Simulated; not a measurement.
**Settings compared: ZrSe$_{3}$**

The command:

```bash
dft run input.yaml --threads 1 --pin off --max-ram 2560MiB --backend cpu --events-out ev --progress --plain --runs-dir out
```

The input file (plane waves):

```yaml
crystal:
  lattice:
    - [5.41443, 0.0, 0.0]
    - [0.0, 3.773087, 0.0]
    - [-1.23448, 0.0, 9.376821]
  atoms:
    - { symbol: Se, position: [0.888, 0.75, 0.169] }
    - { symbol: Se, position: [0.112, 0.25, 0.831] }
    - { symbol: Se, position: [0.455, 0.75, 0.175] }
    - { symbol: Se, position: [0.545, 0.25, 0.825] }
    - { symbol: Zr, position: [0.715, 0.25, 0.343] }
    - { symbol: Zr, position: [0.285, 0.75, 0.657] }
    - { symbol: Se, position: [0.764, 0.75, 0.553] }
    - { symbol: Se, position: [0.236, 0.25, 0.447] }
  symmetry: { tolerance: 0.0003 }
kpoints:
  mp_grid: { grid: [4, 5, 2], shift: [0, 0, 0] }
magnetization:
  spin_polarized: false
scf:
  occupations: { method: fermi_dirac, width: 0.0872 }
hamiltonian:
  pseudopotentials: { kind: paw }
  xc: r2scan
basis:
  ecutwfc: 500
output:
  forces: true
  stress: true
  eigenvalues: true
```

Origin of the cell: a database entry, scaled a little.

Output of this run (shortened):

```
Pseudopotentials: kind: paw
Pseudopotential: Se, paw, valence charge 16, recommended cutoff 500 eV (meta_gga), Se.paw
Pseudopotential: Zr, paw, valence charge 12, recommended cutoff 500 eV (meta_gga), Zr.paw
Functional definition: r2SCAN
  exchange = r2scan_x(k0 = k0, k1 = k1, a1 = a1)
  correlation = r2scan_c
Crystal: 8 atoms, lattice volume = 191.560 Å³
Basis set: ecut = 500 eV, 4829 PW (Γ), exchange–correlation on 160×120×288 points (64 copies of the dense FFT grid, shifted against one another)
Bands: 72, of which v1, the nominal top of the filled ones, is band 60 counted from 1 (59 counted from 0)
Symmetry: 4 space group operations
Space group: P21/m (ITA 11), of the structure as read, at distance tolerance 1.7e-3 Å
[… 7 lines left out …]
Initial density: superposition of atomic densities (neutral atoms: chi_scale 0, normalization atom), corrected by the library's trained network
Functional: x = r2scan, c = r2scan; τ floored in thin density (d = 2e-4 eV/Å³)
SCF iter   1: F=—  HF=-41268.552564 eV  Δρ=9.51e-3  dr2=3.53e-1  dr2_τ=5.00e-2  defer=9
SCF iter   2: F=—  HF=-41268.626417 eV  Δρ=3.82e-3  dr2=2.54e-2  dr2_τ=7.31e-3  defer=70
SCF iter   3: F=—  HF=-41268.632590 eV  Δρ=1.85e-3  dr2=4.31e-3  dr2_τ=2.04e-4  defer=52
SCF iter   4: F=—  HF=-41268.634887 eV  Δρ=4.64e-4  dr2=2.78e-4  dr2_τ=2.20e-5  defer=52
SCF iter   5: F=—  HF=-41268.635072 eV  Δρ=1.13e-4  dr2=2.50e-5  dr2_τ=9.10e-7  defer=52
SCF iter   6: F=—  HF=-41268.635175 eV  Δρ=3.65e-5  dr2=2.47e-6  dr2_τ=9.81e-8  defer=52
SCF iter   7: F=—  HF=-41268.635176 eV  Δρ=1.19e-5  dr2=5.34e-7  dr2_τ=2.20e-8  defer=52
SCF iter   8: F=-41268.635176 eV  HF=-41268.635176 eV  Δρ=4.79e-6  dr2=5.28e-8  dr2_τ=1.83e-9
SCF 1 converged in 8 iterations: F = -41268.635176 eV  dr2 = 5.28e-8
SCF converged after 8 iterations
Free energy (F): -41268.635176 eV
Harris-Foulkes:  -41268.635176 eV  (|F-HF|=2.09e-8)
Internal energy: -41268.630030 eV  (E = F + TS)
E sigma→0 (E₀):  -41268.632603 eV
Entropy (-TS):   -0.005147 eV (-0.643 meV/atom)
Fermi energy:    9.482851 eV
--- Per-component energies (eV) ---
  E_band       = -2568.758818
  E_kinetic    = 1380.087419
  E_local      = -16480.750432  (includes V_loc(G=0)·N_el)
  E_nonlocal   = -3415.367257
  E_hartree    = 7935.775008
  E_xc         = -905.167875
  E_vxc        = -1061.033232  (∫ρ·V_xc dr)
  E_paw        = -17490.707773  (= ΣΔE_a)
  E_vpaw       = 1081.257314  (= ΣTr[D̂ρ^β])
  E_aug_tail   = -0.001230  (compensation charges beyond the density's cutoff)
  E_vtau       = 55.496481  (kinetic-family band-sum trace: ∫τ·v_τ [+ j·A + Jᵃ·Aᵃ] dr)
  E_ewald      = -12281.579784
  E_core_change = -10.918105  (= ΣΔE_core)
  E_smearing   = -0.005147  (= −TS)
  Σ components = -41268.635176   (vs F -41268.635176, Δ=0.00e0)
--- Forces (eV/Å), atoms counted from 1 ---
  atom   1  Se    -0.067906     0.000000    -0.096828
[… 2 lines left out …]
  atom   4  Se    -0.074669    -0.000000     0.084894
  atom   5  Zr    -0.041199    -0.000000     0.048096
  atom   6  Zr     0.041199     0.000000    -0.048096
  atom   7  Se    -0.082016    -0.000000     0.112910
  atom   8  Se     0.082016     0.000000    -0.112910
  max |Σ_I F_I| component: 1.39e-17 eV/Å
--- Stress (GPa, compression-positive) ---
        1.693140      -0.000000      -0.002031
       -0.000000       1.434263      -0.000000
       -0.002031      -0.000000       1.970974
  P = ⅓ Tr σ = 1.6995 GPa (16.995 kbar)
```

The same input was run again with these changes:

1. `hamiltonian.hubbard` default → { sites: [{ species: Zr, l: d, u_eff: 4.0 }], double_counting: amf }
2. `scf.algorithm` default → direct_min; `scf.eigensolver.kind` default → davidson; `basis.precision` default → f64
3. `hamiltonian.dispersion` default → d3bjatm
4. `scf.convergence.dr2_threshold` default → 1.0e-09; `scf.mixing.algorithm` default → anderson; `scf.mixing.beta` default → 0.5

| run | end | SCF iterations | P (GPa) | max force component (eV/Å) | moment (μB) | ΔE(σ→0) (meV/atom) |
| --- | --- | --- | --- | --- | --- | --- |
| base | converged | 8 | 1.70 | 0.113 | – | 0 |
| 1 | converged | 11 | 1.82 | 0.128 | – | – |
| 2 | converged | 6 | 1.70 | 0.113 | – | 0.00 |
| 3 | converged | 8 | 0.70 | 0.110 | – | – |
| 4 | converged | 11 | 1.70 | 0.113 | – | 0.00 |

Energies are compared only where functional, datasets, charge and starting cell are the same.

Time of the base run: 36 s on 1 thread of AMD EPYC 7R43 64-Core Processor (Zen 3) (shared host), peak memory 0.94 GiB, from the program's own first density.
